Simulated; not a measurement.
# LuCuS₂, space group P3m1: a convergence test of the k-point mesh

Program: the program's Python interface.

Run as a notebook:

```python
import warnings

import dft as az
import matplotlib.pyplot as plt
```

```python
TOLERANCE = 1e-08

warnings.simplefilter("ignore", az.DeckWarning)

lattice = az.Lattice.of(
    [3.82995242, 0.0, 0.0],
    [-1.91497621, 3.31683609, 0.0],
    [0.0, 0.0, 6.06580551],
)
sites = [
    ("Lu", [1 / 3, 2 / 3, 0.0028656]),
    ("Cu", [2 / 3, 1 / 3, 0.3976766]),
    ("S", [2 / 3, 1 / 3, 0.77342986]),
    ("S", [0.0, 0.0, 0.26902794]),
]
structure = az.Crystal(lattice=lattice)
for symbol, position in sites:
    structure = structure.atom(symbol, position)
```

```python
structure.resolved().sites[-1]
```

    Site(symbol='S', position=(0.0, 0.0, 0.26902794), moment=None, axis=None, held=None, saved=None)

```python
base = (
    structure.calculation()
    .functional(az.Functional.PBE)
    .occupations(az.OccupationsMethod.FIXED)
    .scf(tolerance=TOLERANCE)
    .stress()
)
```

```python
rows = []
for value in [1.0, 0.6, 0.4, 0.3]:
    r = base.kpoints(spacing=value).run(threads=1).report
    rows.append((value, r["free_energy_ev"] / len(r["lattice"]["sites"]), r["n_iterations"], sum(r["stress_gpa"][i][i] for i in range(3)) / 3, r["n_kpoints"]))
```

    

```python
print("spacing (1/A)   F/atom (eV)    iterations       P (GPa)      k-points")
for row in rows:
    print(f"{str(row[0]):>12s}  {row[1]:12.5f}  {row[2]:12d}  {row[3]:12.3f}  {row[4]:12d}")
```

    spacing (1/A)   F/atom (eV)    iterations       P (GPa)      k-points
             1.0   -5791.58192            11         3.944             4
             0.6   -5791.75882             9         2.276             8
             0.4   -5791.76750             9         2.175            12
             0.3   -5791.77029             9         2.135            28

```python
# differences from the last row
for row in rows[:-1]:
    shift = 1000 * (row[1] - rows[-1][1])
    print(f"{row[0]}: {shift:+.2f} meV/atom" + ("  (within 5 meV)" if abs(shift) < 5 else ""))
plt.figure(figsize=(4.5, 3))
plt.plot([str(row[0]) for row in rows], [1000 * (row[1] - rows[-1][1]) for row in rows], "o-")
plt.xlabel("spacing (1/A)")
plt.ylabel("F - F(last) (meV/atom)")
plt.tight_layout()
plt.savefig("kconv.png", dpi=100)
```

    1.0: +188.37 meV/atom
    0.6: +11.47 meV/atom
    0.4: +2.79 meV/atom  (within 5 meV)

From a spacing of 0.4 (5×5×3) on it stays within 5 meV an atom of the value at a spacing of 0.3 (7×7×4); the first row (a spacing of 1.0 (2×2×2)) is off by 188.4 meV and the last but one by 2.79 meV. That rests on few rows after larger swings, so the series isn't shown to be converged. The pressure moves from 3.94 to 2.13 GPa.

Reading the output:
- No spin polarisation was allowed.
- The program warned that this SCF threshold is loose for forces or stresses.
- Pressure is positive in compression.
- The structure comes from a database of computed cells and needn't be a stable or known phase.
- Shifts are counted from the finest mesh, which is itself no proven limit.
- The script silences the warnings on its input, which a real study should read.
- The whole script took 11 s on 1 thread of Intel(R) Xeon(R) Platinum 8488C (Sapphire Rapids) (shared host), peak memory 0.48 GiB.

(Lines on the test bed's own set-up are left out of the output.)
